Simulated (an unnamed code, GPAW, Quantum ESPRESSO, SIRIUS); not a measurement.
One calculation of NbRh, 4 ways

```
Rh Nb
1.0
     2.84200    0.00000    0.00000
     0.00000    2.84200    0.00000
     0.00000    0.00000    3.80900
Rh Nb
1 1
Direct
  0.50000 0.50000 0.50000
  0.00000 0.00000 0.00000
```

Alike in all runs: task single point; functional PBEsol; k mesh 9 × 9 × 7; occupations fermi-dirac, width 0.05 eV; no spin polarisation; no spin-orbit coupling. Pressure is positive in compression and, in plane waves, holds the error of the finite cutoff.

```tsv
program and potentials	plane-wave cutoff (eV)	notes	pressure (GPa)
GPAW, PAW data sets generated for this functional	600	14 valence electrons an atom on average	-0.83
SIRIUS, PseudoDojo 0.4.1 PBEsol standard (scalar relativistic)	1202	15 valence electrons an atom on average	-0.83
unnamed code, all-electron LAPW, scalar-relativistic	-	-	-1.03
Quantum ESPRESSO, GBRV 1.5 PBEsol	612	14 valence electrons an atom on average	-1.28
```

The pressure spans -1.28 (Quantum ESPRESSO, GBRV 1.5 PBEsol) to -0.83 GPa (SIRIUS, PseudoDojo 0.4.1 PBEsol standard (scalar relativistic)), with all-electron results at -1.03.

The functional is the same throughout but for its coding, so the spread measures potentials, basis and numerics; runs on potential files found faulty are left out.

The unnamed code was a development build. Quantum ESPRESSO was version 7.5.
